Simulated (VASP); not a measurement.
Runs of VASP 6.6.1 on NaFeO2. Symmetry: R-3m, No. 166, trigonal system. The conventional cell has a = 3.018 Å, b = 3.018 Å, c = 16.011 Å, α = 90.00°, β = 90.00°, γ = 120.00°. Around Fe (site symmetry -3m) lie 6 O at 2.06 Å. Na (site symmetry -3m) is surrounded by 6 O at 2.35 Å. Around O (site symmetry 3m) lie 3 Fe at 2.06 Å and 3 Na at 2.35 Å. The cell is a database's computed one.

| task | cell | k mesh | cutoff (eV) | ions in elastic constants | k mesh for the DOS | occupations for the DOS | mesh quality | gap on the mesh (eV) | pressure (GPa) | moment (μB) | largest force (eV/Å) |
| --- | --- | --- | --- | --- | --- | --- | --- | --- | --- | --- | --- |
| electric field gradients | as given | 10 × 10 × 10 | 520 | - | - | - | not flagged | none | 5.5 | 4.89 | 0.21 |
| optical spectrum | as given | 10 × 10 × 10 | 520 | - | - | - | not flagged | none | 5.5 | 4.89 | 0.21 |
| core levels | as given | 10 × 10 × 10 | 520 | - | - | - | not flagged | none | 5.5 | 4.89 | 0.21 |
| electron localisation function | as given | 10 × 10 × 10 | 520 | - | - | - | not flagged | none | 5.5 | 4.89 | 0.21 |
| phonons | relaxed | 7 × 7 × 7 | 600 | - | - | - | not flagged | - | - | (a) | - |
| atomic charges | as given | 10 × 10 × 10 | 520 | - | - | - | not flagged | none | 5.5 | 4.89 | 0.21 |
| elastic constants | relaxed | 5 × 5 × 5 | 600 | relaxed | - | - | coarse | - | - | 4.85 | - |
| density of states | as given | 10 × 10 × 10 | 520 | - | 15 × 15 × 15 | tetrahedron | not flagged | - | - | 4.89 | - |

Alike in all rows: level PBE; potentials or basis VASP PAW PBE potentials, release 64 (Fe, Na_pv, O); spin collinear, ferromagnetic start; smearing gaussian 0.02 eV.

Fill in the values left out.

(a) 4.93.

Caveats: some runs use coarse meshes; a cell with one magnetic atom can't hold antiferromagnetic order, which such compounds often take; semilocal functionals often make such compounds metallic where correlation or magnetic order opens a gap, which also shifts bond lengths (some runs); spectra need much finer meshes, so this one isn't converged (some runs); independent-particle spectra lack excitons (some runs); the intraband (Drude) part of a metal's response may be missing (some runs); the elastic tensor has a negative eigenvalue, so either the cell is unstable as it stands or the mesh is too thin (some runs); tetrahedron occupations give inexact forces and stress in metals (some runs).

A gap of «none» marks a metal or a gap under the smearing width.

Run times: 8 timed runs behind this needed 6.2 to 72 min of wall time each (median 16 min), on one MPI rank of Intel Xeon 6975P-C (Granite Rapids). Among them: PBE elastic-constant run (4 atoms), 69 min; PBE phonon run, 72 min. Launch command: `mpirun -np 1 vasp_std > vasp.out`. Each time covers all that its run computed. The hosts were shared, so the times are rough.
